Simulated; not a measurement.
Crystal: Ga2O3.

```
Ga O
1.0
     2.31792    1.25813    4.47427
    -2.55099    1.42870    4.54915
     0.03118   -3.00436    4.61371
Ga O
4 6
Direct
  0.35532 0.35765 0.35486
  0.14258 0.14427 0.14809
  0.64685 0.64193 0.64522
  0.85929 0.85231 0.85450
  0.55159 0.94818 0.25058
  0.24989 0.55250 0.94857
  0.94469 0.25449 0.54970
  0.44761 0.05485 0.74695
  0.74922 0.44350 0.05594
  0.05295 0.75033 0.44558
```

```yaml
Program: an electronic-structure code
Task: relaxation of cell and atoms
Functional: BLYP
Dispersion: D3(BJ)
Potentials_or_basis: built-in PAW
Cutoff: "420 eV (not typed: the program's choice for these potentials)"
k_mesh: 7 × 7 × 6
Occupations: fermi-dirac, width 0.05 eV
Spin: no spin polarisation
```

At the start: volume 9.60 Å³/atom.

**Question.** How do energy, volume and symmetry change on relaxing?

**Answer.** It ends after 10 steps and the volume is 9.97 Å³/atom (+3.8 %); space group R-3c (No. 167, to 0.05 Å).

The path:
```tsv
step	energy change (eV)	largest force (eV/Å)	volume (Å³)
1	0.0000	0.9630	96.04
2	-0.3920	0.6082	98.20
3	-0.4783	0.0169	99.59
4	-0.4798	0.0022	99.42
5	-0.5276	0.0101	99.42
6	-0.5284	0.0022	99.69
7	-0.5284	0.0008	99.70
8	-0.5303	0.0006	99.70
9	-0.5303	0.0001	99.71
10	-0.5303	0.0001	99.71
```

Final structure:
```xyz
10
Lattice="2.5229 1.4564 4.5218 -2.5232 1.4564 4.5217 -0.0001 -2.9135 4.5217" Properties=species:S:1:pos:R:3 pbc="T T T"
Ga   -0.0001   -0.0003    4.8357
Ga   -0.0001   -0.0001    1.9469
Ga   -0.0002   -0.0005    8.7295
Ga   -0.0003   -0.0007   11.6184
O    -0.9904    1.4562    7.9131
O    -0.7666   -1.5862    7.9130
O     1.7563    0.1287    7.9131
O     0.9900   -1.4570    5.6522
O     0.7663    1.5855    5.6522
O    -1.7567   -0.1294    5.6521
```

Caveat: the plane-wave basis is chosen anew once the cell has moved, so the energies of steps on either side of that aren't comparable; the pressure holds a Pulay correction of +1.0 GPa for the finite cutoff; the PAW data sets come from PBE, with cores solved anew for the run's functional, which leaves a small shift of forces and pressure.

The BLYP+D3(BJ) cell relaxation behind this (10 atoms in its input) took 2.3 min of wall time on 4 threads of Intel Xeon Platinum 8488C (Sapphire Rapids), with a peak memory of 0.94 GiB. Launch command: `dft run input.yaml --threads 4 --pin off --max-ram 11264MiB --backend cpu --events-out ev --progress --plain --runs-dir out`. The host was shared, and the program was a development build.
